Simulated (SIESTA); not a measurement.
CsI under changes of volume

One of the cells (60.742 Å³/atom); the others are scaled copies at fixed shape and fractional positions:

```
Cs I
1.0
     0.00000    3.93094    3.93094
     3.93094    0.00000    3.93094
     3.93094    3.93094    0.00000
Cs I
1 1
Direct
  0.00000 0.00000 0.00000
  0.50000 0.50000 0.50000
```

The cell comes from a database or a generator and needn't be the stable form of this composition.

* Program: SIESTA 5.4.2
* Functional: PBE
* Potentials or basis: PseudoDojo 0.4 standard (PBE files)
* Basis: DZP (energy shift 0.003 Ry; two zetas on semicore shells; d shell added on Cs)
* Grid cutoff: 500 Ry
* Energy shift: 0.003 Ry
* k mesh: 6 × 6 × 6
* Occupations: fermi-dirac, width 0.05 eV
* Spin: no spin polarisation

```tsv
volume (Å³/atom)	energy over the lowest point (meV/atom)	pressure (GPa)	gap on the mesh (eV)
55.978	8.98	0.8	4.16
57.169	4.16	0.5	4.11
58.360	?	?	?
60.742	0.00	-0.1	3.96
61.933	1.36	-0.3	3.91
63.124	3.88	-0.4	3.87
```

Task: What does the run at 58.360 Å³/atom give?

Result: Energy over the lowest point 1.23 meV/atom; pressure 0.3 GPa; gap on the mesh 4.05 eV.

Worked out: A Birch-Murnaghan fit of order 3 (a polynomial in V^(-2/3)) to the other rows has its minimum at 60.04 Å³/atom with B0 = V·E''(V) = 9.3 GPa and B' = 5.4. It gives 1.20 meV/atom at 58.360 Å³/atom, against the run's 1.23, and -dE/dV = 0.3 GPa, against 0.3. A straight line through the other rows of the gap, of slope -2.44 eV per unit of ln V (its deformation potential), gives 4.06 eV, against the run's 4.05.

Energies are extrapolated to zero smearing.

Caveats: spin-orbit coupling is left out, which moves the levels of the heavy elements; the basis of atomic orbitals isn't converged, which shifts pressures, moduli and gaps.

Run times: 6 timed runs behind this (PBE single point; inputs of 2 atoms) took 14 to 16 s of wall time each (median 15 s), on one thread of Arm Neoverse V1. Launch command of the longest: `siesta < CsI.fdf > CsI.out 2>&1`. The hosts were shared with other jobs.
